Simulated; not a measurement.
MgSe: equation of state with r2SCAN

MgSe:

```xyz
2
Lattice="0.0000 2.9689 2.9689 2.9689 0.0000 2.9689 2.9689 2.9689 0.0000" Properties=species:S:1:pos:R:3 pbc="T T T"
Se    4.4534    4.4534    4.4534
Mg    0.0000    0.0000    0.0000
```

The cell comes from a database or a generator and needn't be the stable form of this composition.

```
Program             : unnamed code
Task                : equation of state
Functional          : r2SCAN
Potentials or basis : built-in PAW
Cutoff              : 500 eV
Density cutoff      : 2000 eV
k mesh              : 8 × 8 × 8
Occupations         : fermi-dirac, width 0.05 eV
Spin                : no spin polarisation
```

| Item | Value |
| --- | --- |
| Equilibrium volume | 26.29 Å³/atom |
| Bulk modulus | 50 GPa |
| Pressure derivative of the bulk modulus | 4.0 |

Energy against volume, from the lowest point:
| volume (Å³/atom) | energy (meV/atom) |
| --- | --- |
| 24.600 | 18.75 |
| 25.123 | 8.58 |
| 25.646 | 2.46 |
| 26.170 | 0.00 |
| 26.693 | 0.84 |
| 27.216 | 4.68 |
| 27.740 | 11.22 |

All runs of the series together: 28 s on 2 threads of Intel(R) Xeon(R) Processor @ 2.70GHz (shared host).

Caveat: the PAW data sets were made with another functional, which shifts forces and pressure a little.
